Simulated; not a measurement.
# Ni (P6_3/mmc): settings compared, part 2 of 3

## (4) Ladder of functionals, r2SCAN+D3(BJ)+U, collinear spin, program default start

Contents of input.yaml:

```yaml
crystal:
  lattice:
    - [2.4480228978, 0.0, 0.0]
    - [-1.2240114489, 2.1200500186, 0.0]
    - [0.0, 0.0, 4.07280757]
  atoms:
    - { symbol: Ni, position: [0.6666666667, 0.3333333333, 0.75] }
    - { symbol: Ni, position: [0.3333333333, 0.6666666667, 0.25] }
hamiltonian:
  xc: r2scan
  pseudopotentials: { kind: paw, partial_waves: polarizable }
  dispersion: d3bj
  hubbard:
    sites: [{ species: Ni, l: d, u_eff: 1.0 }]
    projectors: ortho-atomic
    double_counting: fll
magnetization:
  spin_polarized: true
kpoints:
  mp_grid: { grid: [12, 12, 7] }
scf:
  occupations: { method: fermi_dirac, width: 0.05 }
output:
  forces: true
  stress: true
  eigenvalues: true
  xc_energy_on_converged_density: [lda, pbe, pbesol, rpbe, revpbe, blyp]
  write_density: true
  write_potential: true
  elf: true
  volumetric_format: npy
```

Potentials or basis: built-in PAW polarizable.

Started as:

```
dft run input.yaml --threads 2 --pin off --max-ram 5120MiB --backend cpu --events-out ev --progress --plain --runs-dir out
```

Standard output:

```text
Warning: the engine holds no damping parameters fitted to this dispersion correction and functional, so the run takes those fitted to r2scan beside the three-body term, which d3bj leaves out (hamiltonian.dispersion, under Limitations)
Warning: RAYON_NUM_THREADS=2 ignored (pool sized by the plan → 2); use --threads N
band count auto-derived: 24 (N_el = 36.0; filled up to band 18; 22 by the electrons, moments and atoms)
Engine: dft, aarch64-unknown-linux-gnu
Pseudopotentials: kind: paw
Pseudopotential: Ni, paw, valence charge 18, recommended cutoff 500 eV (meta_gga), Ni.paw
Functional definition: r2SCAN
  parameter k0 = 0.174
  parameter k1 = 0.065
  parameter a1 = 4.9479
  exchange = r2scan_x(k0 = k0, k1 = k1, a1 = a1)
  correlation = r2scan_c
Crystal: 2 atoms, lattice volume = 21.138 Å³
Basis set: ecut = 500 eV, 549 PW (Γ), exchange–correlation on 72×72×120 points (64 copies of the dense FFT grid, shifted against one another)
Bands: 24, of which v1, the nominal top of the filled ones, is band 18 counted from 1 (17 counted from 0)
Symmetry: 24 space group operations
Space group: P63/mmc (ITA 194), of the structure as read, at distance tolerance 2.8e-5 Å
k-points: 76 of 1008
Non-local potential: Ni, projectors of the file, l = 0: 3, l = 1: 2, l = 2: 3, l = 3: 1
PAW form: soft (Blöchl's): semilocal exchange-correlation on the pseudo side does not see the compensation charge
PAW frozen core: Ni, regenerated for the run's functional (the file was generated under x = pbe(κ = 0.804, μ = 0.2195149727645171), c = pbe(β = 0.06672455060314922))
PAW one-centre angular grid: Ni, 590 points (default); XC on 160 Gauss nodes
Initial density: superposition of atomic densities (chi_scale 0.1, normalization cell)
Initial wavefunctions: pseudopotential atomic-orbital guess
Functional: x = r2scan, c = r2scan; τ floored in thin density (d = 2e-4 eV/Å³)
Listed functional: x = slater, c = lda
Listed functional: x = pbe(κ = 0.804, μ = 0.2195149727645171), c = pbe(β = 0.06672455060314922)
Listed functional: x = pbesol(κ = 0.804, μ = 0.12345679012345678), c = pbesol(β = 0.046)
Listed functional: x = rpbe, c = pbe(β = 0.06672455060314922)
Listed functional: x = revpbe(κ = 1.245, μ = 0.2195149727645171), c = pbe(β = 0.06672455060314922)
Listed functional: x = b88, c = lyp
Partial waves of Ni: polarizable
iter 1 solved again at ethr=1.29e-3 eV; its pass at ethr=3.10e-3 eV (dr2=4.63e-1 eV) is discarded
SCF iter   1: F=—  HF=-11688.261814 eV  |F-HF|=—  |Δ(HF+E_count)|=         —  Δρ=1.85e-1 (↑1.85e-1 ↓1.61e-1)  dr2=6.87e-2  dr2_τ=4.29e-2  dr2_m=5.77e0  M=2.412 μB ∫|m|=2.412 μB  ethr=1.29e-3  ⟨swp⟩=1.1  Hψ=9582  notcnv=0
Mixer restart at iter 1: flushing history
SCF iter   2: F=—  HF=-11689.558364 eV  |F-HF|=—  |Δ(HF+E_count)|=         —  Δρ=5.24e-2 (↑1.99e-2 ↓5.24e-2)  dr2=2.61e-1  dr2_τ=1.68e-2  dr2_m=1.84e-1  M=1.594 μB ∫|m|=1.721 μB  β_m=0.30  ethr=1.91e-4  ⟨swp⟩=4.6  Hψ=10290  notcnv=0  defer=69
preconditioner: auto → none  [metal: Δε(μ)=0.002 eV  Ē_g=12.662 eV  σ=0.050 eV  W_gap=0.01  n_scr=8 (ndim 8)  ℏωp=36.1 eV  f_vac=0.000  D(μ)=3.55/eV (n_scr^D=66)  sad-step TF]
SCF iter   3: F=—  HF=-11689.819951 eV  |F-HF|=—  |Δ(HF+E_count)|=   2.62e-1  Δρ=3.55e-2 (↑1.45e-2 ↓3.55e-2)  dr2=1.10e-1  dr2_τ=1.14e-3  dr2_m=9.61e-2  M=1.579 μB ∫|m|=1.714 μB  β_m=0.64  ethr=1.91e-4  ⟨swp⟩=3.1  Hψ=7766  notcnv=0  defer=116
SCF iter   4: F=—  HF=-11689.988839 eV  |F-HF|=—  |Δ(HF+E_count)|=   1.69e-1  Δρ=1.56e-2 (↑8.90e-3 ↓1.56e-2)  dr2=6.24e-2  dr2_τ=1.46e-4  dr2_m=5.57e-3  M=1.449 μB ∫|m|=1.710 μB  β_m=0.59  ethr=1.91e-4  ⟨swp⟩=3.0  Hψ=6729  notcnv=0  defer=116
SCF iter   5: F=—  HF=-11689.989336 eV  |F-HF|=—  |Δ(HF+E_count)|=   4.97e-4  Δρ=1.44e-2 (↑5.53e-3 ↓1.44e-2)  dr2=3.91e-2  dr2_τ=5.95e-5  dr2_m=4.69e-3  M=1.482 μB ∫|m|=1.768 μB  β_m=0.52  ethr=1.73e-4  ⟨swp⟩=3.6  Hψ=7503  notcnv=0  defer=135
SCF iter   6: F=—  HF=-11689.990508 eV  |F-HF|=—  |Δ(HF+E_count)|=   1.17e-3  Δρ=7.94e-3 (↑2.32e-3 ↓7.94e-3)  dr2=8.07e-3  dr2_τ=2.92e-5  dr2_m=2.20e-3  M=1.467 μB ∫|m|=1.765 μB  β_m=0.76  ethr=1.09e-4  ⟨swp⟩=2.2  Hψ=5198  notcnv=0  defer=135
SCF iter   7: F=—  HF=-11690.019481 eV  |F-HF|=—  |Δ(HF+E_count)|=   2.90e-2  Δρ=5.04e-3 (↑1.90e-3 ↓5.04e-3)  dr2=2.01e-3  dr2_τ=8.96e-6  dr2_m=1.25e-3  M=1.442 μB ∫|m|=1.794 μB  β_m=0.88  ethr=2.24e-5  ⟨swp⟩=2.2  Hψ=7116  notcnv=0  defer=135
SCF iter   8: F=—  HF=-11690.025730 eV  |F-HF|=—  |Δ(HF+E_count)|=   6.25e-3  Δρ=2.69e-3 (↑1.93e-3 ↓2.69e-3)  dr2=3.15e-4  dr2_τ=4.56e-6  dr2_m=7.91e-4  M=1.467 μB ∫|m|=1.813 μB  β_m=0.94  ethr=5.58e-6  ⟨swp⟩=2.4  Hψ=7191  notcnv=0  defer=132
SCF iter   9: F=—  HF=-11690.028517 eV  |F-HF|=—  |Δ(HF+E_count)|=   2.79e-3  Δρ=2.25e-3 (↑8.23e-4 ↓2.25e-3)  dr2=2.22e-4  dr2_τ=2.29e-6  dr2_m=2.72e-4  M=1.495 μB ∫|m|=1.836 μB  β_m=0.97  ethr=8.75e-7  ⟨swp⟩=2.0  Hψ=6664  notcnv=0  defer=131
SCF iter  10: F=—  HF=-11690.029210 eV  |F-HF|=—  |Δ(HF+E_count)|=   6.93e-4  Δρ=1.09e-3 (↑1.53e-4 ↓1.09e-3)  dr2=4.44e-5  dr2_τ=6.45e-7  dr2_m=5.76e-5  M=1.515 μB ∫|m|=1.853 μB  β_m=0.93  ethr=6.18e-7  ⟨swp⟩=2.0  Hψ=6485  notcnv=0  defer=132
SCF iter  11: F=—  HF=-11690.029159 eV  |F-HF|=—  |Δ(HF+E_count)|=   5.10e-5  Δρ=8.34e-4 (↑3.12e-4 ↓8.34e-4)  dr2=1.71e-5  dr2_τ=6.96e-7  dr2_m=5.11e-5  M=1.523 μB ∫|m|=1.864 μB  β_m=0.93  ethr=1.23e-7  ⟨swp⟩=2.1  Hψ=6407  notcnv=0  defer=132
SCF iter  12: F=—  HF=-11690.029305 eV  |F-HF|=—  |Δ(HF+E_count)|=   1.47e-4  Δρ=1.61e-4 (↑9.87e-5 ↓1.61e-4)  dr2=7.33e-7  dr2_τ=4.13e-7  dr2_m=2.96e-6  M=1.519 μB ∫|m|=1.861 μB  β_m=0.87  ethr=4.74e-8  ⟨swp⟩=2.0  Hψ=6390  notcnv=0  defer=132
SCF iter  13: F=—  HF=-11690.029309 eV  |F-HF|=—  |Δ(HF+E_count)|=   4.12e-6  Δρ=1.58e-4 (↑3.71e-5 ↓1.58e-4)  dr2=3.40e-6  dr2_τ=2.29e-8  dr2_m=7.70e-7  M=1.519 μB ∫|m|=1.860 μB  β_m=0.79  ethr=2.04e-9  ⟨swp⟩=2.2  Hψ=6438  notcnv=0  defer=132
SCF iter  14: F=—  HF=-11690.029309 eV  |F-HF|=—  |Δ(HF+E_count)|=   3.58e-7  Δρ=4.96e-5 (↑1.10e-5 ↓4.96e-5)  dr2=1.80e-7  dr2_τ=1.69e-9  dr2_m=9.45e-8  M=1.519 μB ∫|m|=1.861 μB  β_m=0.90  ethr=2.04e-9  ⟨swp⟩=2.1  Hψ=4972  notcnv=0  defer=132
SCF iter  15: F=-11690.029309 eV  HF=-11690.029309 eV  |F-HF|=3.33e-9  |Δ(HF+E_count)|=   1.22e-7  Δρ=6.55e-6 (↑2.65e-6 ↓6.55e-6)  dr2=5.06e-9  dr2_τ=7.48e-11  dr2_m=1.32e-9  M=1.519 μB ∫|m|=1.861 μB  ethr=2.78e-10  ⟨swp⟩=13.2  Hψ=28373  notcnv=0
SCF 1 converged in 15 iterations: F = -11690.029309 eV  dr2 = 5.06e-9
SCF converged after 15 iterations
Magnetization: 1.5188 μB (18.7594 up, 17.2406 down)
Absolute magnetization: 1.8631 μB (∫|ρ↑−ρ↓|, with the PAW one-centre terms)
Spin contamination: 0.0532 ħ² per cell (⟨S²⟩ above its minimum at these occupations)
Per-site moments (μB) at R_I (Å): [(0.8286403372017992, 1.0098094453565998), (0.828640337201799, 1.0098094453565998)]
Free energy (F): -11690.029309 eV
Harris-Foulkes:  -11690.029309 eV  (|F-HF|=3.33e-9)
Internal energy: -11690.012277 eV  (E = F + TS)
E sigma→0 (E₀):  -11690.020793 eV
Entropy (-TS):   -0.017032 eV (-8.516 meV/atom)
Fermi energy:    18.649057 eV
--- Per-component energies (eV) ---
  E_band       = -601.724555
  E_kinetic    = 565.162405
  E_local      = -6798.765998  (includes V_loc(G=0)·N_el)
  E_nonlocal   = 1283.300016
  E_hartree    = 2848.173985
  E_xc         = -157.619268
  E_vxc        = -233.996024  (∫ρ·V_xc dr)
  E_hubbard    = 0.898075  (on-site DFT+U / exact-exchange correction)
  E_vhub       = -7.037730  (the Hubbard potential's part of the band-sum identity)
  E_paw        = -3290.240712  (= ΣΔE_a)
  E_vpaw       = -1124.073319  (= ΣTr[D̂ρ^β])
  E_aug_tail   = 0.000477  (compensation charges beyond the density's cutoff)
  E_vtau       = 17.343750  (kinetic-family band-sum trace: ∫τ·v_τ [+ j·A + Jᵃ·Aᵃ] dr)
  E_ewald      = -6139.873759
  E_disp       = -0.447361  (pairwise vdW)
  E_core_change = -0.600137  (= ΣΔE_core)
  E_smearing   = -0.017032  (= −TS)
  E_closure    = 0.000000  (closes the sum)
  Σ components = -11690.029309   (vs F -11690.029309, Δ=0.00e0)
--- Forces (eV/Å), atoms counted from 1 ---
  atom   1  Ni    -0.00000000    -0.00000000     0.00000000
  atom   2  Ni     0.00000000     0.00000000     0.00000000
  max |Σ_I F_I| component: 0.00e0 eV/Å
--- Stress (GPa, compression-positive) ---
       -2.901640      -0.000000       0.000000
       -0.000000      -2.901640       0.000000
        0.000000       0.000000      -1.549246
  P = ⅓ Tr σ = -2.4508 GPa (-24.508 kbar)
--- E_xc of listed functionals on the converged density (eV per cell; not total energies) ---
  on the closing iteration's output density plus the core of the run's pseudopotentials (for a meta-GGA, its output tau too, plus the cores' where a run under it adds that), as the run's own E_xc is; on PAW an entry holds the one-centre parts besides; self-consistent for r2scan alone
  E_xc = -3330.386863  lda
  E_xc = -3463.219519  pbe
  E_xc = -3393.684077  pbesol
  E_xc = -3473.236819  rpbe
  E_xc = -3470.359337  revpbe
  E_xc = -3480.227772  blyp
--- Band table (eV; the first three rows and the last of 152) ---
  k-point 0 ↑: bands = ["-88.8997", "-88.8644", "-47.9039", "-47.6963", "-47.6963", "-47.6695", "-47.6647", "-47.6647", "9.0587", "12.8002", "15.0850", "15.4818", "15.4818", "15.7473", "15.7473", "16.4350", "16.4350", "17.3929", "17.3929", "18.0051", "24.1977", "42.4080", "44.7586", "44.8339"]
  k-point 1 ↑: bands = ["-88.8980", "-88.8662", "-47.8925", "-47.6947", "-47.6947", "-47.6813", "-47.6663", "-47.6663", "9.2648", "12.7620", "15.0414", "15.4584", "15.4584", "15.7091", "15.7091", "16.5207", "16.5207", "17.1585", "17.3727", "17.3727", "25.4597", "42.1743", "42.8524", "45.0338"]
  k-point 2 ↑: bands = ["-88.8930", "-88.8710", "-47.8602", "-47.7141", "-47.6903", "-47.6903", "-47.6706", "-47.6706", "9.8644", "12.5259", "14.9348", "15.4281", "15.4281", "15.6152", "15.6152", "15.7887", "16.7245", "16.7245", "17.3014", "17.3014", "28.1829", "38.8653", "42.6238", "44.2825"]
  k-point 75 ↓: bands = ["-87.4471", "-87.4471", "-46.4973", "-46.4973", "-46.4699", "-46.4540", "-46.3277", "-46.3277", "15.0451", "15.2341", "15.2439", "15.2439", "16.1318", "16.1318", "17.3256", "17.4240", "19.1329", "19.1329", "24.7126", "24.7126", "25.7182", "27.0257", "28.8042", "28.8042"]
Occupation matrices written to <dir>
```

Wall time 10 s (2 threads of Arm Neoverse V1, shared host); peak memory 0.47 GiB.

Results:

| Property | Result |
| --- | --- |
| Free energy | -11690.0293 eV |
| Pressure | -2.5 GPa |
| Band gap on the k mesh | none (metal or under the smearing width) |
| Net moment | 1.52 μB per cell |
| Absolute moment | 1.86 μB per cell |
| Site moments | Ni +0.83 μB |

Eigenvalues of the final occupation matrices:
```tsv
site	spin	trace	eigenvalues
site 1	1	4.83	0.97 0.97 0.97 0.97 0.97
site 1	2	4.00	0.62 0.77 0.77 0.92 0.92
site 2	1	4.83	0.97 0.97 0.97 0.97 0.97
site 2	2	4.00	0.62 0.77 0.77 0.92 0.92
```

Caveat: the magnetic or orbital state may not be the lowest; pairwise dispersion overbinds metals, which lowers pressure and volume; the PAW data sets come from PBE, with cores solved anew for the run's functional, which leaves a small shift of forces and pressure; the U is typed as a test and isn't derived for this compound; the dispersion damping was fitted for another functional or another form of the correction.

(Part 2 of 3 ends here.)
